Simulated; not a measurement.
## An input for Fe

The cell (1 atom) is Fe as a measured crystal structure (space group Im-3m). Source: COD entry 9013415; the sample's temperature and pressure aren't taken into account, and it need not be the stable phase.

Computed with a development build ahead of 0.2.0, DFT, PBE, PAW, plane waves, scalar-relativistic.

```yaml
crystal:
  lattice:
    - [-1.4275, 1.4275, 1.4275]
    - [1.4275, -1.4275, 1.4275]
    - [1.4275, 1.4275, -1.4275]
  atoms:
    - { symbol: Fe, position: [0.0, 0.0, 0.0], spin: 4.0 }
magnetization:
  spin_polarized: true
hamiltonian:
  xc: pbe
  pseudopotentials: { kind: paw }
basis:
  ecutwfc: 420
kpoints:
  mp_grid: { grid: [14, 14, 14] }
scf:
  occupations: { method: fixed }
  lower_state_search: "off"
  max_iter: 100
output:
  forces: true
  stress: true
```

With one magnetic atom in the cell its copies can only be parallel; orders in a larger cell may lie lower. Only one magnetic start was run, with no search, so the state need not be the lowest.

Launched as:
```sh
dft run input.yaml --threads 2 --pin off --max-ram 5120MiB --backend cpu --events-out ev --progress --plain --runs-dir out
```

Machine: 2 threads of Arm Neoverse V1, on a shared host.

Q: Does the program run this input?

A: No, it refuses it: inconsistent input (scf.occupations.method, magnetization): a σ = 0 step fill (method: fixed, or a smearing width below the step floor) with no hard lock on the total moment puts the same N_el/2 bands in each spin channel, which gives a total moment of zero, but the starting moments sum to +4.0000 μB; make the starting moments (crystal.atoms[].spin / magnetization.per_species / magnetization.initial_magnetization) sum to zero, or set magnetization.spin_locking.lock_magnetization: hard with an even integer magnetization.initial_magnetization, or use a smearing method with a finite width, such as fermi_dirac

Q: What has to change?

A: The setting at fault is “fixed occupations”: with Fermi–Dirac smearing of 0.1 eV and the automatic number of bands the same cell converges in 9 iterations, spin-polarised, site moments Fe1 2.25 μB, total 2.20 μB per cell, no gap on the k-mesh. Changes that cure it: Fermi–Dirac smearing of 0.1 eV (9 iterations).
